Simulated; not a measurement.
The system is CuCl.

```
Cu Cl
1.0
     3.91000    0.00000    0.00000
    -1.95500    3.38616    0.00000
     0.00000    0.00000    6.42000
Cu Cl
2 2
Direct
  0.66667 0.33333 0.50000
  0.33333 0.66667 0.00000
  0.66667 0.33333 0.88500
  0.33333 0.66667 0.38500
```

Program: an electronic-structure code. Alike in all runs: task single point; level HSE06 form with a typed share of exact exchange; potentials or basis built-in PAW; no spin polarisation; cell as given; k mesh 4 × 4 × 2; cutoff (eV) 420; smearing fermi-dirac 0.05 eV; the mesh is coarse, so values aren't converged.

Question: Order these runs on this cell by their band gap on the k mesh, lowest first.
A. screening (1/Å) 0.1
B. screening (1/Å) 0.2
C. screening (1/Å) 0.6
D. screening (1/Å) 0.15
E. screening (1/Å) 0.4

Answer: C (1.49 eV), E (1.84 eV), B (2.33 eV), D (2.49 eV), A (2.66 eV).

Caveats: all runs use coarse meshes.

Timing: 5 timed runs behind this (inputs of 4 atoms) needed 9.5 to 16 s of wall time each (median 16 s), on 2 threads of Arm Neoverse V2 or Intel Xeon 6975P-C (Granite Rapids). The hosts were shared, and the program was a development build.
